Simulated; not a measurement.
# CuPt under changes of volume

One of the cells (13.644 Å³/atom); the others are scaled copies at fixed shape and fractional positions:

```
CELL_PARAMETERS angstrom
1.36230 0.78652 4.24445
-1.36230 0.78652 4.24445
0.00000 -1.57305 4.24445
ATOMIC_POSITIONS crystal
Pt 0.50000 0.50000 0.50000
Cu 0.00000 0.00000 0.00000
```

The cell comes from a database or a generator and needn't be the stable form of this composition.

```yaml
Program: an electronic-structure code
Functional: r2SCAN
Potentials_or_basis: all-electron LAPW, scalar-relativistic
Cutoff: 288 eV (chosen from the basis error)
Basis_error_allowed: 0.001 eV/atom
k_mesh: 11 × 11 × 11
Occupations: fermi-dirac, width 0.05 eV
Spin: no spin polarisation
```

| volume (Å³/atom) | energy over the lowest point (meV/atom) | pressure (GPa) |
| --- | --- | --- |
| 12.825 | 35.46 | 15.2 |
| 13.098 | 14.60 | 9.4 |
| 13.371 | ? | ? |
| 13.644 | 0.00 | -0.4 |
| 13.916 | 4.20 | -4.4 |
| 14.189 | 14.88 | -8.0 |
| 14.462 | 31.26 | -11.2 |

Question: What does the run at 13.371 Å³/atom give?

Answer: Energy over the lowest point 3.16 meV/atom; pressure 4.2 GPa.

Worked out: A Birch-Murnaghan fit of order 3 (a polynomial in V^(-2/3)) to the other rows has its minimum at 13.62 Å³/atom with B0 = V·E''(V) = 217 GPa and B' = 5.2 at fixed shape and positions, which overstates the stiffness. It gives 3.14 meV/atom at 13.371 Å³/atom, against the run's 3.16, and -dE/dV = 4.2 GPa, against 4.2.

Energies are extrapolated to zero smearing.

Timing: 7 timed runs behind this (r2SCAN single point; inputs of 2 atoms) needed 66 to 70 s of wall time each (median 69 s), on one thread of Arm Neoverse V1. Launch command: `dft run input.yaml --threads 1 --pin off --max-ram 3072MiB --backend cpu --events-out ev --progress --plain --runs-dir out`. The hosts were shared, and the program was a development build.
